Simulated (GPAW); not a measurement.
Input of a GPAW 26.7.0 run:

The input run.py:

```python
from ase.dft.bandgap import bandgap
from ase.io import read, write
from ase.units import GPa
from gpaw import GPAW, PW

atoms = read('MgO2.cif')

calc = GPAW(mode=PW(800),
            xc='PBE',
            kpts={'size': (4, 4, 4), 'gamma': True},
            occupations={'name': 'fermi-dirac', 'width': 0.05},
            nbands=71,
            convergence={'density': 1e-05, 'energy': 1e-05},
            maxiter=100,
            txt='gpaw.txt')
atoms.calc = calc
energy = atoms.get_potential_energy()
forces = atoms.get_forces()
stress = atoms.get_stress()
calc.write('gs.gpw')
write('result.traj', atoms)
print(f'Energy: {energy:.6f} eV')
print('Forces (eV/A):')
print(forces.round(4))
print('Stress (GPa):', (stress / GPa).round(3))
print('Fermi level:', round(calc.get_fermi_level(), 4), 'eV')
print(f'Gap: {bandgap(calc)[0]:.4f} eV, direct: {bandgap(calc, direct=True)[0]:.4f} eV')
```

The input MgO2.cif:

```cif
data_MgO2
_cell_length_a 4.82861247
_cell_length_b 4.82861247
_cell_length_c 4.82861247
_cell_angle_alpha 90.00000000
_cell_angle_beta 90.00000000
_cell_angle_gamma 90.00000000
_space_group_name_H-M_alt 'Pa-3'
_space_group_name_Hall '-P 2ac 2ab 3'
_space_group_IT_number 205
loop_
_space_group_symop_operation_xyz
'x,y,z'
'-x,-y,-z'
'-x+1/2,-y,z+1/2'
'x+1/2,y,-z+1/2'
'x+1/2,-y+1/2,-z'
'-x+1/2,y+1/2,z'
'-x,y+1/2,-z+1/2'
'x,-y+1/2,z+1/2'
'z,x,y'
'-z,-x,-y'
'z+1/2,-x+1/2,-y'
'-z+1/2,x+1/2,y'
'-z,x+1/2,-y+1/2'
'z,-x+1/2,y+1/2'
'-z+1/2,-x,y+1/2'
'z+1/2,x,-y+1/2'
'y,z,x'
'-y,-z,-x'
'-y,z+1/2,-x+1/2'
'y,-z+1/2,x+1/2'
'-y+1/2,-z,x+1/2'
'y+1/2,z,-x+1/2'
'y+1/2,-z+1/2,-x'
'-y+1/2,z+1/2,x'
loop_
_atom_site_label
_atom_site_type_symbol
_atom_site_symmetry_multiplicity
_atom_site_Wyckoff_symbol
_atom_site_fract_x
_atom_site_fract_y
_atom_site_fract_z
_atom_site_occupancy
Mg1 Mg 4 a 0.0000000000 0.0000000000 0.0000000000 1
O1 O 8 c 0.5894244400 0.9105755600 0.0894244400 1
```

Potentials or basis: GPAW PAW data sets (gpaw-data 1.2.1), pw.

Launch:

```bash
$ OMP_NUM_THREADS=1 python run.py
```

Problem. Estimate the pressure.

Solution. 5.5 GPa.

Problem. Predict the largest force.

Solution. 0.089 eV/Å.

Problem. Predict the band gap on the k mesh.

Solution. 3.99 eV, indirect (least direct gap 4.18 eV).

Forces in eV/Å, atoms in the order of the input:
```
Mg   0.000  0.000  0.000
Mg   0.000  0.000  0.000
Mg   0.000  0.000  0.000
Mg   0.000  0.000  0.000
O   -0.051  0.051 -0.051
O    0.051 -0.051  0.051
O    0.051 -0.051 -0.051
O   -0.051  0.051  0.051
O   -0.051 -0.051  0.051
O    0.051  0.051 -0.051
O    0.051  0.051  0.051
O   -0.051 -0.051 -0.051
```

A k mesh can miss the band edges.

Time and hardware: the PBE single point behind this (12 atoms in its input) needed 71 s of wall time on one thread of Intel Xeon Platinum 8488C (Sapphire Rapids). The host was shared with other jobs, which can slow a run.
